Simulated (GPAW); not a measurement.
# CuCl (R3m) in GPAW: dielectric tensor with PBE+U

Aim: the dielectric tensor of CuCl with PBE+U.

Everything below comes from runs of GPAW 26.7.0. Logs are shortened: lines on timing, memory, paths and dates and some standing lists are left out, and cuts for length are marked. The log counts tension as positive stress, the text compression.

### 1 The crystal as given

It takes space group R3m (No. 160, trigonal). Conventional cell: a = 3.834 Å, b = 3.834 Å, c = 9.206 Å, α = 90.00°, β = 90.00°, γ = 120.00°. Around Cu (site symmetry 3m) lie 4 Cl at 2.32 to 2.38 Å. Cl (site symmetry 3m) is surrounded by 4 Cu at 2.32 to 2.38 Å.

The cell is a database's computed one.

### 2 Dielectric tensor, PBE+U

run.py

```python
import numpy as np
from ase import Atoms
from ase.dft.bandgap import bandgap
from ase.io import write
from gpaw import GPAW, PW
from gpaw.response.df import DielectricFunction

atoms = Atoms(['Cu', 'Cl'],
              cell=[[1.9171589926, 1.1068722605, 3.0685595079],
                    [-1.9171589926, 1.1068722605, 3.0685595079],
                    [0.0, -2.2137445209, 3.0685595079]],
              scaled_positions=[[0.987294, 0.987294, 0.987294],
                                [0.245706, 0.245706, 0.245706]],
              pbc=True)

calc = GPAW(mode=PW(500),
            xc='PBE',
            kpts={'size': (7, 7, 7), 'gamma': True},
            occupations={'name': 'fermi-dirac', 'width': 0.001},
            setups={'Cu': ':d,8.0'},
            nbands=19,
            convergence={'density': 1e-06},
            maxiter=150,
            txt='gpaw.txt')
atoms.calc = calc
energy = atoms.get_potential_energy()
calc.write('gs.gpw')
write('result.traj', atoms)
print(f'Energy: {energy:.6f} eV')
print('Fermi level:', round(calc.get_fermi_level(), 4), 'eV')
print(f'Gap: {bandgap(calc)[0]:.4f} eV, direct: {bandgap(calc, direct=True)[0]:.4f} eV')

for size in [(15, 15, 15)]:
    name = 'x'.join(str(n) for n in size)
    dense = calc.fixed_density(kpts={'size': size, 'gamma': True},
                               nbands=35, convergence={'bands': 29, 'eigenstates': 1e-7},
                               update_fermi_level=True, txt=f'dense-{name}.txt')
    dense.write(f'{name}.gpw', mode='all')
    df = DielectricFunction(f'{name}.gpw', frequencies=np.array([0.0]), hilbert=False, eta=0.001,
                            ecut=80, nbands=29, intraband=False, txt=f'df-{name}.txt')
    for xc in ['RPA']:
        for direction in ['x', 'y', 'z', [0, 1, 1], [1, 0, 1], [1, 1, 0]]:
            e0, e = df.get_macroscopic_dielectric_constant(xc=xc, direction=direction)
            print(f'{name} {xc} {direction}: {e0:.4f} without, {e:.4f} with local fields')
```

Potentials or basis: GPAW PAW data sets (gpaw-data 1.2.1), pw.

Run with:

```console
OMP_NUM_THREADS=1 python run.py
```

gpaw.txt:

```text
__  _  _
 | _ |_)|_||  |
 |__||  | ||/\| - 26.7.0

Input parameters:
  mode=PW(ecut=500.0),
  convergence={'density': 1e-06},
  kpts=MonkhorstPack(size=(7, 7, 7), gamma=True),
  maxiter=150,
  nbands=19,
  occupations=Occupations(name='fermi-dirac', width=0.001),
  setups={'Cu': ':d,8.0'},
  xc=XC(name='PBE')

Diagonalizing LCAO Hamiltonian
Converting LCAO to pw mode

       Cu

       Cl

Atoms  # Å, Bohr magnetons
|   | symbol |         x |        y |        z |    initial magnetic moments |
|---|--------|-----------|----------|----------|-----------------------------|
| 0 |     Cu | -0.000000 | 0.000000 | 9.088711 | ( 0.0000,  0.0000,  0.0000) |
| 1 |     Cl |  0.000000 | 0.000000 | 2.261890 | ( 0.0000,  0.0000,  0.0000) |

Unit cell  # Å
| periodic |         x |         y |        z |  lengths |    angles |
|----------|-----------|-----------|----------|----------|-----------|
|      yes |  1.917159 |  1.106872 | 3.068560 | 3.783744 | 60.886275 |
|      yes | -1.917159 |  1.106872 | 3.068560 | 3.783744 | 60.886275 |
|      yes |  0.000000 | -2.213745 | 3.068560 | 3.783744 | 60.886275 |

Number of symmetries: 6
Symmetry operations  # r_c * U_cc + t_c -> r_c
|   | kind |            matrix            |
|---|------|------------------------------|
| 0 |  E   |  1, 0, 0,  0, 1, 0,  0, 0, 1 |
| 1 |  σ   |  1, 0, 0,  0, 0, 1,  0, 1, 0 |
| 2 |  σ   |  0, 1, 0,  1, 0, 0,  0, 0, 1 |
| 3 |  C3  |  0, 1, 0,  0, 0, 1,  1, 0, 0 |
| 4 |  C3  |  0, 0, 1,  1, 0, 0,  0, 1, 0 |
| 5 |  σ   |  0, 0, 1,  0, 1, 0,  1, 0, 0 |

BZ-sampling:
  Number of BZ points: 343
  Number of IBZ points: 44

  Monkhorst-Pack size: [7, 7, 7]
  Monkhorst-Pack shift: [0, 0, 0]

K-points  # in reciprocal-cell coordinates
|     |                                coordinates |     weight |
|-----|--------------------------------------------|------------|
|   0 | (  0.00000000,   0.00000000,   0.00000000) | 0.00291545 |
|   1 | (  0.14285714,   0.00000000,  -0.14285714) | 0.01749271 |
|   2 | (  0.14285714,   0.00000000,   0.00000000) | 0.01749271 |
|   3 | (  0.14285714,   0.14285714,  -0.14285714) | 0.01749271 |
|   4 | (  0.14285714,   0.14285714,   0.00000000) | 0.01749271 |
|   5 | (  0.14285714,   0.14285714,   0.14285714) | 0.00583090 |
|   6 | (  0.28571429,  -0.14285714,  -0.14285714) | 0.01749271 |
|   7 | (  0.28571429,   0.00000000,  -0.28571429) | 0.01749271 |
|   8 | (  0.28571429,   0.00000000,  -0.14285714) | 0.03498542 |
|   9 | (  0.28571429,   0.00000000,   0.00000000) | 0.01749271 |
| ... |                                            |            |
|  43 | (  0.42857143,   0.42857143,   0.42857143) | 0.00583090 |

Plane wave coefficients: 1001
Cutoff: 500.0 eV

Spin-components: 1 (collinear spins)
Bands:           19
Projectors:      11
Spin-degeneracy: 2
Datatype:        complex128

Parallelization:
  kpt:    1
  domain: 1
  band:   1

Density:
  Valence electrons: 18.0
  Components: 1
  Grid points: [20 20 20]
  Charge: 0.0  # |e|

Potential:
  Grid points: [20 20 20]

species:
  Cu:
    name:    Copper
    Z:       29.0
    valence: 11
    core:    18
    charge:  0.0  # [|e|]
    Hubbard: {U: 8.0,  # eV
              l: 2,
              scale: True}
    compensation charges:
      type: gauss
      rc: 0.33  # [Å]
      lmax: 2
    cutoffs:
      filter: 2.06  # [Å]
      core: 2.43  # [Å]
    projectors
    | kind |    occ | energy [eV] | rcut [Å] |
    |------|--------|-------------|----------|
    |   4s |  1.000 |      -4.609 |    1.164 |
    |   4p |  0.000 |      -0.698 |    1.164 |
    |   3d | 10.000 |      -5.039 |    1.058 |
    |    s |        |      22.603 |    1.164 |
    |    p |        |      26.513 |    1.164 |
    |    d |        |      22.172 |    1.058 |

    Using partial waves for Cu as LCAO basis

  Cl:
    name:    Chlorine
    Z:       17.0
    valence: 7
    core:    10
    charge:  0.0  # [|e|]
    compensation charges:
      type: gauss
      rc: 0.25  # [Å]
      lmax: 2
    cutoffs:
      filter: 1.40  # [Å]
      core: 1.49  # [Å]
    projectors
    | kind |    occ | energy [eV] | rcut [Å] |
    |------|--------|-------------|----------|
    |   3s |  2.000 |     -20.689 |    0.794 |
    |   3p |  5.000 |      -8.594 |    0.794 |
    |    s |        |       6.523 |    0.794 |
    |    p |        |      18.617 |    0.794 |
    |    d |        |       0.000 |    0.794 |

    Using partial waves for Cl as LCAO basis

Reference energy: -57576.401237  # eV

eigensolver:
  PPCG
  Converge bands: occupied
  niter=2

density mixing:
  MSR1-Mixer
  Pratt-step length: 0.05
  Maximum mixing coefficient: 0.75
  Old densities: 10
  SVD Regularization: 0.005
  Good broyden scale: 1.0
  Trust region scale: 1.0
  Backstep threshold: 4.0
  History deletion threshold: 6.0
  Fourier metric: weight=20.0, sigma=0.015

occupation numbers:
  Fermi-Dirac:
    width: 0.0010  # eV

poisson solver:
  ecut: 4000.0  # eV

xc functional:
  name: PBE with 2 nearest neighbor stencil

convergence criteria:
- Maximum integral of absolute [dens]ity change: 1e-06 electrons / valence electron
- Maximum [total energy] change in last 3 cyles: 0.0005 eV / valence electron
- Maximum integral of absolute [eigenst]ate change: 4e-08 eV^2 / valence electron
maximum number of iterations: 150

SCF iterations
|iter     | |      energy | eigst |  dens |
|---------|-|-------------|-------|-------|
|iter:   1| |   -6.533923 | -0.33 |       |
|iter:   2| |   -6.494417 | -2.00 | -1.35 |
|iter:   3| |   -6.372674 | -2.27 | -1.39 |
|iter:   4| |   -6.375613 | -3.47 | -1.98 |
|iter:   5| |   -6.376333c| -4.08 | -2.24 |
|iter:   6| |   -6.376389c| -4.81 | -2.88 |
|iter:   7| |   -6.376396c| -6.46 | -3.48 |
|iter:   8| |   -6.376397c| -7.60c| -4.10 |
|iter:   9| |   -6.376397c| -8.40c| -5.27 |
|iter:  10| |   -6.376397c| -8.64c| -5.67 |
|iter:  11| |   -6.376397c| -9.47c| -6.54c|

Converged in 11 steps
Energy contributions relative to reference atoms: (reference = -57576.401237)

Energy contributions:
  Kinetic:          40.256795
  Coulomb:         -35.452251
  Zero:             -0.135309
  External:          0.000000
  Xc:              -11.045631
  Entropy:          -0.000000
  Spinorbit:         0.000000
  ----------------------------
  Free energy:      -6.376397
  Extrapolated:     -6.376397

dipole moment: (0.000000, 0.000000, 12.638600)  # |e|*Ang

Fermi level: 3.607
Eigenvalues  # (at kpt = [0.000, 0.000, 0.000])
| band index |      eig [eV] | occ [0-2] |
|------------|---------------|-----------|
|          0 |       -12.621 |     2.000 |
|          1 |        -1.347 |     2.000 |
|          2 |        -1.347 |     2.000 |
|          3 |        -1.133 |     2.000 |
|          4 |         0.831 |     2.000 |
|          5 |         0.831 |     2.000 |
[... 9 lines left out ...]
|         15 |        17.488 |     0.000 |
|         16 |        19.062 |     0.000 |
|        ... |               |           |
|         18 |        19.094 |     0.000 |

Gap: 2.219 eV
Transition (v -> c):
  (s=0, k=0, n=8, [0.00, 0.00, 0.00]) -> (s=0, k=0, n=9, [0.00, 0.00, 0.00])
No difference between direct/indirect transitions
# Writing to gs.gpw (mode='')
```

Run time: 3.2 min. Hardware: 1 thread of Arm Neoverse V1, shared host; peak memory 0.56 GiB.

Results:

```yaml
Free_energy: -6.3764 eV
Band_gap_on_the_k_mesh: 2.22 eV, direct
Electronic_dielectric_tensor_diagonal: 3.48, 3.48, 3.37
```

Electronic dielectric tensor:
```
3.48 0.00 0.00
0.00 3.48 0.00
0.00 0.00 3.37
```

Caveat: the long-wavelength limit can be off by several per cent where d states take part; response on these states lacks terms of the Hamiltonian; an odd mesh through Γ misses points on the zone boundary, where band edges often lie.
